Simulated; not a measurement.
The system is Ga2AsP.

```xyz
4
Lattice="1.9651 1.1346 6.4173 -1.9651 1.1346 6.4173 0.0000 -2.2691 6.4173" Properties=species:S:1:pos:R:3 pbc="T T T"
As    0.0000    0.0000   16.8466
Ga    0.0000    0.0000    9.5779
Ga    0.0000    0.0000    0.0471
P     0.0000    0.0000    7.2190
```

The cell comes from a database or a generator and needn't be the stable form of this composition.

Base run:

| Item | Value |
| --- | --- |
| Program | unnamed code |
| Functional | HSE06 |
| Potentials or basis | built-in PAW |
| Cutoff | 420 eV (not typed: the program's choice for these potentials) |
| k mesh | 6 × 6 × 6 |
| Occupations | fermi-dirac, width 0.05 eV |
| Spin | no spin polarisation |

Its results: band gap on the k mesh 1.86 eV, direct; pressure 0.7 GPa; largest force 0.027 eV/Å.

Question: The run is repeated on the same cell with these changes: functional from HSE06 to PBE0. What comes out?

Answer: Band gap on the k mesh 2.48 eV, direct; pressure 0.4 GPa; largest force 0.025 eV/Å.

Caveats: the PAW data sets come from PBE, with cores solved anew for the run's functional, which leaves a small shift of forces and pressure; the thresholds are loose for stress.

Wall times with 4 atoms in the input: HSE06 band structure, 3.1 min; PBE0 band structure, 3.7 min. They ran on one NVIDIA H100 GPU, with 2 threads of AMD EPYC 7R13 (Zen 3). Each time covers all that its run computed. The hosts were shared, and the program was a development build.
